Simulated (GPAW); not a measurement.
The system is MnBr2.

```xyz
3
Lattice="3.8200 0.0000 0.0000 -1.9100 3.3082 0.0000 0.0000 0.0000 6.1900" Properties=species:S:1:pos:R:3 pbc="T T T"
Br    1.9100    1.1027    4.6425
Br    0.0000    2.2055    1.5475
Mn    0.0000    0.0000    0.0000
```

Base run:

* Program: GPAW 26.7.0
* Functional: PBEsol
* Potentials or basis: PAW data sets generated in the run's folder for this functional
* Cutoff: 600 eV
* Basis: pw
* k mesh: 8 × 8 × 5
* Occupations: fermi-dirac, width 0.05 eV
* Spin: collinear spin, ferromagnetic start
* Starting moments: [0.0, 0.0, 4.0] μB

Its results: band gap on the k mesh 1.34 eV, indirect (least direct gap 1.40 eV); pressure -1.2 GPa; net moment 5.00 μB per cell; site moments Br +0.10; Mn +4.31 μB; largest force 0.365 eV/Å.

Task: The run is repeated on the same cell with these changes: k mesh from 8 × 8 × 5 to 5 × 5 × 3. What comes out?

Result: Band gap on the k mesh 1.40 eV, indirect (least direct gap 1.46 eV); pressure -1.1 GPa; net moment 5.00 μB per cell; site moments Br +0.10; Mn +4.32 μB; largest force 0.365 eV/Å.

Caveats: the cell's inner coordinates are idealised or old, which leaves forces on the atoms; this functional lacks dispersion, which binds the layers, so the pressure and a relaxed spacing across them are unreliable; an odd mesh through Γ misses points on the zone boundary, where band edges often lie (some runs).

Not every run made on this cell is shown here.

Wall-clock times with 3 atoms in the input: PBEsol single point, 1.7 min; PBEsol band structure, 2.2 min. They ran on one thread of Arm Neoverse V2. The times give a sense of scale, and aren't a controlled comparison. The hosts were shared with other jobs, which can slow a run.
